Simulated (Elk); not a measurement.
**RbCl in Elk: the effect of functional**

RbCl:

```
CELL_PARAMETERS angstrom
0.00000 3.27400 3.27400
3.27400 0.00000 3.27400
3.27400 3.27400 0.00000
ATOMIC_POSITIONS crystal
Rb 0.00000 0.00000 0.00000
Cl 0.50000 0.50000 0.50000
```

Alike in all runs:

```yaml
Program: Elk 11.2.3 (patched build)
Task: band structure
Potentials_or_basis: APW+lo
rgkmax: 8
k_mesh: 7 × 7 × 7
Occupations: fermi-dirac, width 0.05 eV
Spin: no spin polarisation
```

| functional | gap on the mesh (eV) |
| --- | --- |
| LDA | 4.60 |
| PBEsol | 4.91 |
| TB-mBJ | ? |

Q: What does the run with functional TB-mBJ give?

A: gap on the mesh 8.04 eV.

Caveats: this is a model potential without an energy functional, so only levels have meaning (some runs).

Runs at the PBE level aren't shown here.

Wall-clock times with 2 atoms in the input: LDA band structure, 11 s; PBEsol band structure, 11 s; TB-mBJ band structure, 35 s. They ran on 2 threads of Arm Neoverse V2. Each time covers all that its run computed. The hosts were shared with other jobs.
